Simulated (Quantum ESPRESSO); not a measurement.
# Cd2SeS (P3m1) in Quantum ESPRESSO: further runs

One crystal, Cd2SeS, is run at these levels: LDA; tasks: single point, equation of state.

Program: Quantum ESPRESSO 7.5. These are calculated values, not measurements. Logs are shortened: lines on timing, memory, paths and dates and some standing lists are left out, and cuts for length are marked.

## Step 1: The crystal as given

It takes space group P3m1 (No. 156, trigonal). The conventional cell has a = 4.298 Å, b = 4.298 Å, c = 7.008 Å, α = 90.00°, β = 90.00°, γ = 120.00°. Cd (site symmetry 3m) has 3 S at 2.60 Å and 1 Se at 2.69 Å as nearest neighbours. Around Cd (site symmetry 3m) lie 1 S at 2.58 Å and 3 Se at 2.66 Å. Around Se (site symmetry 3m) lie 4 Cd at 2.66 to 2.69 Å. Around S (site symmetry 3m) lie 4 Cd at 2.58 to 2.60 Å.

The cell comes from a database or a generator and needn't be the stable form of this composition.

## Step 2: Single point, LDA, 26.34 Å³/atom

Contents of pw.in:

```
&CONTROL
  calculation = 'scf'
  prefix = 'pwscf'
  outdir = './tmp'
  pseudo_dir = './pseudo'
  tstress = .true.
  disk_io = 'nowf'
/
&SYSTEM
  ibrav = 0
  nat = 4
  ntyp = 3
  ecutwfc = 45
  ecutrho = 360
  nbnd = 26
  occupations = 'smearing'
  smearing = 'fd'
  degauss = 0.00367493
/
&ELECTRONS
  conv_thr = 8d-10
  electron_maxstep = 120
  mixing_beta = 0.5
/
ATOMIC_SPECIES
Cd   112.4140 cd_lda_v1.uspp.F.UPF
Se    78.9710 se_lda_v1.uspp.F.UPF
S     32.0600 s_lda_v1.4.uspp.F.UPF
CELL_PARAMETERS angstrom
   4.2099205985    0.0000000000    0.0000000000
  -2.1049602993    3.6458981863    0.0000000000
   0.0000000000    0.0000000000    6.8648150425
ATOMIC_POSITIONS crystal
Cd     0.3333333333    0.6666666667    0.0096440000
Cd     0.0000000000    0.0000000000    0.4902270000
Se     0.3333333333    0.6666666667    0.6257460000
S      0.0000000000    0.0000000000    0.1223820000
K_POINTS automatic
7 7 4 0 0 0
```

Potentials or basis: GBRV 1.5 LDA.

Launch:

```
OMP_NUM_THREADS=1 mpirun -n 2 pw.x -nk 2 -in pw.in > pw.out
```

pw.out:

```text
This program is part of the open-source Quantum ESPRESSO suite
     for quantum simulation of materials; please cite
         "P. Giannozzi et al., J. Phys.:Condens. Matter 21 395502 (2009);
         "P. Giannozzi et al., J. Phys.:Condens. Matter 29 465901 (2017);
         "P. Giannozzi et al., J. Chem. Phys. 152 154105 (2020);
     in publications or presentations arising from this work. More details at

     Message from routine setup:
     using ibrav=0 with symmetry is DISCOURAGED, use correct ibrav instead

     K-points division:     npool     =       2
     Subspace diagonalization in iterative solution of the eigenvalue problem:
     a serial algorithm will be used

     G-vector sticks info
     --------------------
     sticks:   dense  smooth     PW     G-vecs:    dense   smooth      PW
     Sum        1561     769    223                81799    28963    4559

     Using Slab Decomposition

     bravais-lattice index     =            0
     lattice parameter (alat)  =       7.9556  a.u.
     unit-cell volume          =     711.0561 (a.u.)^3
     number of atoms/cell      =            4
     number of atomic types    =            3
     number of electrons       =        36.00
     number of Kohn-Sham states=           26
     kinetic-energy cutoff     =      45.0000  Ry
     charge density cutoff     =     360.0000  Ry
     scf convergence threshold =      8.0E-10
     mixing beta               =       0.5000
     number of iterations used =            8  plain     mixing
     Exchange-correlation=  SLA  PZ   NOGX NOGC
                           (   1   1   0   0   0   0   0)

     celldm(1)=   7.955597  celldm(2)=   0.000000  celldm(3)=   0.000000
     celldm(4)=   0.000000  celldm(5)=   0.000000  celldm(6)=   0.000000

     crystal axes: (cart. coord. in units of alat)
               a(1) = (   1.000000   0.000000   0.000000 )
               a(2) = (  -0.500000   0.866025   0.000000 )
               a(3) = (   0.000000   0.000000   1.630628 )

     reciprocal axes: (cart. coord. in units 2 pi/alat)
               b(1) = (  1.000000  0.577350 -0.000000 )
               b(2) = (  0.000000  1.154701  0.000000 )
               b(3) = (  0.000000 -0.000000  0.613261 )

     PseudoPot. # 1 for Cd read from file:
     cd_lda_v1.uspp.F.UPF
     Pseudo is Ultrasoft + core correction, Zval = 12.0
     Generated by new atomic code, or converted to UPF format
     Using radial grid of  889 points,  6 beta functions with:
                l(1) =   0
                l(2) =   0
                l(3) =   1
                l(4) =   1
                l(5) =   2
                l(6) =   2
     Q(r) pseudized with  6 coefficients,  rinner =    1.000   1.000   1.000
                                                       1.000   1.000

     PseudoPot. # 2 for Se read from file:
     se_lda_v1.uspp.F.UPF
     Pseudo is Ultrasoft + core correction, Zval =  6.0
     Generated by new atomic code, or converted to UPF format
     Using radial grid of  877 points,  6 beta functions with:
                l(1) =   0
                l(2) =   0
                l(3) =   1
                l(4) =   1
                l(5) =   2
                l(6) =   2
     Q(r) pseudized with  8 coefficients,  rinner =    1.300   1.300   1.300
                                                       1.300   1.300

     PseudoPot. # 3 for S  read from file:
     s_lda_v1.4.uspp.F.UPF
     Pseudo is Ultrasoft + core correction, Zval =  6.0
     Generated by new atomic code, or converted to UPF format
     Using radial grid of  907 points,  6 beta functions with:
                l(1) =   0
                l(2) =   0
                l(3) =   1
                l(4) =   1
                l(5) =   2
                l(6) =   2
     Q(r) pseudized with  8 coefficients,  rinner =    1.300   1.300   1.300
                                                       1.300   1.300

     atomic species   valence    mass     pseudopotential
     Cd               12.00   112.41400     Cd( 1.00)
     Se                6.00    78.97100     Se( 1.00)
     S                 6.00    32.06000     S ( 1.00)

      6 Sym. Ops. (no inversion) found

   Cartesian axes

     site n.     atom                  positions (alat units)
         1        Cd     tau(   1) = (  -0.0000000   0.5773503   0.0157258  )
         2        Cd     tau(   2) = (   0.0000000   0.0000000   0.7993779  )
         3        Se     tau(   3) = (  -0.0000000   0.5773503   1.0203590  )
         4        S      tau(   4) = (   0.0000000   0.0000000   0.1995595  )

     number of k points=    28  Fermi-Dirac smearing, width (Ry)=  0.0037
                       cart. coord. in units 2pi/alat
        k(    1) = (   0.0000000   0.0000000   0.0000000), wk =   0.0102041
        k(    2) = (   0.0000000   0.0000000   0.1533152), wk =   0.0204082
        k(    3) = (   0.0000000   0.0000000  -0.3066303), wk =   0.0102041
        k(    4) = (   0.0000000   0.1649572   0.0000000), wk =   0.0612245
        k(    5) = (   0.0000000   0.1649572   0.1533152), wk =   0.0612245
        k(    6) = (   0.0000000   0.1649572  -0.3066303), wk =   0.0612245
[... 20 lines left out ...]
        k(   27) = (   0.0000000  -0.4948717   0.1533152), wk =   0.0612245
        k(   28) = (  -0.1428571  -0.4123930   0.1533152), wk =   0.1224490

     Dense  grid:    81799 G-vectors     FFT dimensions: (  50,  50,  80)

     Smooth grid:    28963 G-vectors     FFT dimensions: (  36,  36,  60)

     Initial potential from superposition of free atoms

     starting charge      34.9998, renormalised to      36.0000

     negative rho (up, down):  4.046E-02 0.000E+00
     Starting wfcs are   26 randomized atomic wfcs

     Self-consistent Calculation

     iteration #  1     ecut=    45.00 Ry     beta= 0.50
     Davidson diagonalization with overlap
     ethr =  1.00E-02,  avg # of iterations =  4.5

     Threshold (ethr) on eigenvalues was too large:
     Diagonalizing with lowered threshold

     Davidson diagonalization with overlap
     ethr =  5.35E-04,  avg # of iterations =  2.0

     negative rho (up, down):  3.947E-02 0.000E+00

     total energy              =    -296.42410411 Ry
     estimated scf accuracy    <       0.19067095 Ry

     iteration #  2     ecut=    45.00 Ry     beta= 0.50
     Davidson diagonalization with overlap
     ethr =  5.30E-04,  avg # of iterations =  2.2

     negative rho (up, down):  4.008E-02 0.000E+00

     total energy              =    -296.47850009 Ry
     estimated scf accuracy    <       0.01850895 Ry

     iteration #  3     ecut=    45.00 Ry     beta= 0.50
     Davidson diagonalization with overlap
     ethr =  5.14E-05,  avg # of iterations =  3.6

     negative rho (up, down):  4.045E-02 0.000E+00

     total energy              =    -296.48068286 Ry
     estimated scf accuracy    <       0.00184289 Ry

     iteration #  4     ecut=    45.00 Ry     beta= 0.50
     Davidson diagonalization with overlap
     ethr =  5.12E-06,  avg # of iterations =  4.4
[... 37 lines left out ...]
     negative rho (up, down):  4.069E-02 0.000E+00

     total energy              =    -296.48101792 Ry
     estimated scf accuracy    <       0.00000001 Ry

     iteration #  9     ecut=    45.00 Ry     beta= 0.50
     Davidson diagonalization with overlap
     ethr =  3.23E-11,  avg # of iterations =  5.4

     negative rho (up, down):  4.069E-02 0.000E+00

     total energy              =    -296.48101793 Ry
     estimated scf accuracy    <          1.6E-09 Ry

     iteration # 10     ecut=    45.00 Ry     beta= 0.50
     Davidson diagonalization with overlap
     ethr =  4.50E-12,  avg # of iterations =  5.4

     negative rho (up, down):  4.069E-02 0.000E+00

     End of self-consistent calculation

          k = 0.0000 0.0000 0.0000 (  3669 PWs)   bands (ev):

    -7.3734  -6.9034  -2.6279  -2.6279  -2.6154  -2.5044  -2.5044  -2.2396
    -2.2396  -2.1332  -2.1332  -1.8454   0.6738   4.3407   4.3407   5.1419
     5.3158   5.3158   5.8323   7.4936  11.1828  11.1828  11.4911  12.3592
    12.3592  12.6681

          k = 0.0000 0.0000 0.1533 (  3658 PWs)   bands (ev):

    -7.3172  -6.9583  -2.6240  -2.6240  -2.5746  -2.5147  -2.5147  -2.2282
    -2.2282  -2.1390  -2.1390  -2.0842   1.2605   3.9762   4.4214   4.4214
     5.2177   5.2177   6.8515   7.5902  10.9935  11.2663  11.2663  12.0468
    12.0765  12.0765

          k = 0.0000 0.0000-0.3066 (  3652 PWs)   bands (ev):

    -7.2318  -7.0426  -2.6191  -2.6191  -2.5259  -2.5259  -2.4411  -2.3775
    -2.2148  -2.2148  -2.1470  -2.1470   2.4419   2.6148   4.5282   4.5282
     5.0937   5.0937   7.4356   7.7357  10.7724  11.2567  11.4875  11.4875
    11.6819  11.6819

          k = 0.0000 0.1650 0.0000 (  3625 PWs)   bands (ev):

    -7.3041  -6.8710  -2.6026  -2.5988  -2.5728  -2.4727  -2.4715  -2.2536
    -2.2383  -2.1595  -2.1285  -1.8008   0.8083   3.5162   4.0997   4.1195
     4.9937   5.1499   6.9208   8.2886  10.5977  11.4771  11.6325  12.0849
    12.4291  12.7971

          k = 0.0000 0.1650 0.1533 (  3644 PWs)   bands (ev):
[... 118 lines left out ...]
          k = 0.2857 0.4949 0.0000 (  3616 PWs)   bands (ev):

    -6.9318  -6.7519  -2.5492  -2.4383  -2.3739  -2.3349  -2.2637  -2.2252
    -2.2080  -2.1502  -1.8360  -1.6474   1.1624   1.5016   2.1891   2.9183
     3.5948   3.6695   9.5153   9.5335  10.1618  11.4972  12.0649  12.5806
    12.8381  13.9112

          k = 0.2857 0.4949 0.1533 (  3609 PWs)   bands (ev):

    -6.9227  -6.7517  -2.5175  -2.4551  -2.4050  -2.3530  -2.2563  -2.2381
    -2.2014  -2.1619  -1.8065  -1.6722   1.0332   1.3055   2.3461   3.3244
     3.4206   3.9445   9.1920   9.6032  10.1566  11.1080  11.5582  12.1094
    13.4335  13.9108

          k = 0.2857 0.4949-0.3066 (  3634 PWs)   bands (ev):

    -6.9133  -6.7517  -2.4715  -2.4620  -2.4337  -2.3947  -2.2565  -2.2500
    -2.1979  -2.1666  -1.7479  -1.7270   0.9694   1.1095   2.6639   2.9898
     3.8919   4.1422   8.9941   9.0598  10.6469  10.9425  11.3156  11.7931
    13.2982  13.5607

          k = 0.0000-0.1650 0.1533 (  3644 PWs)   bands (ev):

    -7.2529  -6.9192  -2.5992  -2.5915  -2.5361  -2.4847  -2.4818  -2.2513
    -2.2251  -2.1759  -2.1374  -2.0003   1.3341   3.3957   3.8599   4.1955
     4.7472   5.0291   7.4494   8.3823  10.5137  11.0241  11.6116  11.6211
    12.4600  12.4697

          k = 0.0000-0.3299 0.1533 (  3632 PWs)   bands (ev):

    -7.1028  -6.8345  -2.5559  -2.5282  -2.4397  -2.4150  -2.3685  -2.2862
    -2.2089  -2.1623  -2.1278  -1.8577   1.3071   2.2700   2.9580   3.7393
     4.4331   4.6389   7.9366   8.9613  10.2831  10.5314  12.1165  12.2490
    12.6481  13.4537

          k = 0.0000-0.4949 0.1533 (  3613 PWs)   bands (ev):

    -6.9746  -6.7724  -2.5333  -2.4917  -2.4062  -2.3585  -2.3121  -2.2356
    -2.1833  -2.1103  -1.9661  -1.7484   0.8715   1.4016   2.9011   3.4084
     4.1107   4.3504   7.9963   8.7080  10.3142  10.5179  12.2016  12.4157
    13.1072  14.4058

          k =-0.1429-0.4124 0.1533 (  3620 PWs)   bands (ev):

    -7.0048  -6.7859  -2.5237  -2.5049  -2.4045  -2.3830  -2.3020  -2.2578
    -2.1913  -2.1531  -2.0394  -1.7484   1.1052   1.7293   2.8860   3.1884
     3.9986   4.3144   8.4258   9.4683  10.2406  10.6014  11.5876  12.1776
    12.9488  13.7335

     the Fermi energy is     5.6007 ev

!    total energy              =    -296.48101793 Ry
     estimated scf accuracy    <          6.5E-11 Ry
     smearing contrib. (-TS)   =      -0.00000476 Ry
     internal energy E=F+TS    =    -296.48101318 Ry

     The total energy is F=E-TS. E is the sum of the following terms:
     one-electron contribution =     -80.35754578 Ry
     hartree contribution      =      66.50026979 Ry
     xc contribution           =    -115.66370603 Ry
     ewald contribution        =    -166.96003116 Ry

     convergence has been achieved in  10 iterations

     Computing stress (Cartesian axis) and pressure

     negative rho (up, down):  4.069E-02 0.000E+00
          total   stress  (Ry/bohr**3)                   (kbar)     P=      -17.13
  -0.00011762  -0.00000000   0.00000000          -17.30       -0.00        0.00
  -0.00000000  -0.00011762   0.00000000           -0.00      -17.30        0.00
   0.00000000   0.00000000  -0.00011410            0.00        0.00      -16.79

=------------------------------------------------------------------------------=
   JOB DONE.
=------------------------------------------------------------------------------=
```

Run time: 47 s. Hardware: 2 MPI ranks of Arm Neoverse V1, shared host; peak memory 0.46 GiB.

Results:

```yaml
Free_energy: -4033.8297 eV
Pressure: -1.7 GPa
Band_gap_on_the_k_mesh: 0.52 eV, direct
```

## Step 3: Single point, LDA, 26.90 Å³/atom

pw.in, as its differences from that of step 2:

```diff
@@ -29,5 +29,5 @@
 CELL_PARAMETERS angstrom
-   4.2099205985    0.0000000000    0.0000000000
-  -2.1049602993    3.6458981863    0.0000000000
-   0.0000000000    0.0000000000    6.8648150425
+   4.2395689035    0.0000000000    0.0000000000
+  -2.1197844518    3.6715743716    0.0000000000
+   0.0000000000    0.0000000000    6.9131604033
 ATOMIC_POSITIONS crystal
```

Potentials or basis: GBRV 1.5 LDA.

Launch:

```
OMP_NUM_THREADS=1 mpirun -n 2 pw.x -nk 2 -in pw.in > pw.out
```

Run time: 48 s. Hardware: 2 MPI ranks of Arm Neoverse V1, shared host; peak memory 0.46 GiB.

Results (log left out):

```yaml
Free_energy: -4033.7985 eV
Pressure: -2.8 GPa
Band_gap_on_the_k_mesh: 0.47 eV, direct
```

## Step 4: Single point, LDA, 27.46 Å³/atom

pw.in, as its differences from that of step 3:

```diff
@@ -29,5 +29,5 @@
 CELL_PARAMETERS angstrom
-   4.2395689035    0.0000000000    0.0000000000
-  -2.1197844518    3.6715743716    0.0000000000
-   0.0000000000    0.0000000000    6.9131604033
+   4.2688082337    0.0000000000    0.0000000000
+  -2.1344041169    3.6968963743    0.0000000000
+   0.0000000000    0.0000000000    6.9608388782
 ATOMIC_POSITIONS crystal
```

Launch:

```
OMP_NUM_THREADS=1 mpirun -n 2 pw.x -nk 2 -in pw.in > pw.out
```

Wall time 49 s (2 MPI ranks of Arm Neoverse V1, shared host); peak memory 0.46 GiB.

Results (log left out):

```yaml
Free_energy: -4033.7529 eV
Pressure: -3.8 GPa
Band_gap_on_the_k_mesh: 0.43 eV, direct
```

## Step 5: Single point, LDA, 28.02 Å³/atom

pw.in, as its differences from that of step 4:

```diff
@@ -29,5 +29,5 @@
 CELL_PARAMETERS angstrom
-   4.2688082337    0.0000000000    0.0000000000
-  -2.1344041169    3.6968963743    0.0000000000
-   0.0000000000    0.0000000000    6.9608388782
+   4.2976524075    0.0000000000    0.0000000000
+  -2.1488262038    3.7218761616    0.0000000000
+   0.0000000000    0.0000000000    7.0078730001
 ATOMIC_POSITIONS crystal
```

Launch:

```
OMP_NUM_THREADS=1 mpirun -n 2 pw.x -nk 2 -in pw.in > pw.out
```

Wall time 49 s (2 MPI ranks of Arm Neoverse V1, shared host); peak memory 0.48 GiB.

It converged, with:

```yaml
Free_energy: -4033.6946 eV
Pressure: -4.6 GPa
Band_gap_on_the_k_mesh: 0.39 eV, direct
```

## Step 6: Single point, LDA, 28.58 Å³/atom

pw.in, as its differences from that of step 5:

```diff
@@ -29,5 +29,5 @@
 CELL_PARAMETERS angstrom
-   4.2976524075    0.0000000000    0.0000000000
-  -2.1488262038    3.7218761616    0.0000000000
-   0.0000000000    0.0000000000    7.0078730001
+   4.3261145112    0.0000000000    0.0000000000
+  -2.1630572556    3.7465250664    0.0000000000
+   0.0000000000    0.0000000000    7.0542841076
 ATOMIC_POSITIONS crystal
```

Potentials or basis: GBRV 1.5 LDA.

Launch:

```
OMP_NUM_THREADS=1 mpirun -n 2 pw.x -nk 2 -in pw.in > pw.out
```

Run time: 51 s. Hardware: 2 MPI ranks of Arm Neoverse V1, shared host; peak memory 0.48 GiB.

Results (log left out):

```yaml
Free_energy: -4033.6252 eV
Pressure: -5.4 GPa
Band_gap_on_the_k_mesh: 0.34 eV, direct
```

## Step 7: Single point, LDA, 29.14 Å³/atom

pw.in, as its differences from that of step 6:

```diff
@@ -29,5 +29,5 @@
 CELL_PARAMETERS angstrom
-   4.3261145112    0.0000000000    0.0000000000
-  -2.1630572556    3.7465250664    0.0000000000
-   0.0000000000    0.0000000000    7.0542841076
+   4.3542069510    0.0000000000    0.0000000000
+  -2.1771034756    3.7708538330    0.0000000000
+   0.0000000000    0.0000000000    7.1000924308
 ATOMIC_POSITIONS crystal
```

Launch:

```
OMP_NUM_THREADS=1 mpirun -n 2 pw.x -nk 2 -in pw.in > pw.out
```

Wall time 51 s (2 MPI ranks of Arm Neoverse V1, shared host); peak memory 0.5 GiB.

The run converged. Its results:

- Free energy: -4033.5460 eV
- Pressure: -6.0 GPa
- Band gap on the k mesh: 0.30 eV, direct

## Step 8: Single point, LDA, 29.70 Å³/atom

pw.in, as its differences from that of step 7:

```diff
@@ -29,5 +29,5 @@
 CELL_PARAMETERS angstrom
-   4.3542069510    0.0000000000    0.0000000000
-  -2.1771034756    3.7708538330    0.0000000000
-   0.0000000000    0.0000000000    7.1000924308
+   4.3819415010    0.0000000000    0.0000000000
+  -2.1909707506    3.7948726578    0.0000000000
+   0.0000000000    0.0000000000    7.1453171688
 ATOMIC_POSITIONS crystal
```

Launch:

```
OMP_NUM_THREADS=1 mpirun -n 2 pw.x -nk 2 -in pw.in > pw.out
```

Wall time 51 s (2 MPI ranks of Arm Neoverse V1, shared host); peak memory 0.5 GiB.

It converged, with:

```
Free energy            : -4033.4581 eV
Pressure               : -6.6 GPa
Band gap on the k mesh : 0.26 eV, direct
```

## Step 9: Equation of state, LDA

Potentials or basis: GBRV 1.5 LDA.

No new run: the results of the series are fitted here.

What came out:

| Item | Value |
| --- | --- |
| Equilibrium volume | 25.60 Å³/atom (rough: see the caveat) |
| Bulk modulus at fixed shape and positions | 63 GPa (rough) |

Energy against volume, from the lowest point:
```
volume (Å³/atom)  energy (meV/atom)
          26.342               0.00
          26.902               7.81
          27.463              19.21
          28.023              33.78
          28.584              51.14
          29.144              70.95
          29.705              92.92
```

Caveat: the minimum lies near or beyond the end of the volumes run; the cell was scaled at fixed shape and fractional positions, which overstates the stiffness of a crystal with free parameters, most of all of layers and chains.

## Step 10: For comparison

An earlier run on the cell as given: functional PBE; potentials or basis SSSP 1.3 efficiency PBE; cutoff 816 eV; density cutoff 6531 eV; k mesh 7 × 7 × 4; occupations fermi-dirac, width 0.05 eV; no spin polarisation.

- Pressure: -0.3 GPa
- Largest force: 0.040 eV/Å
- Band gap on the k mesh: 0.66 eV, direct
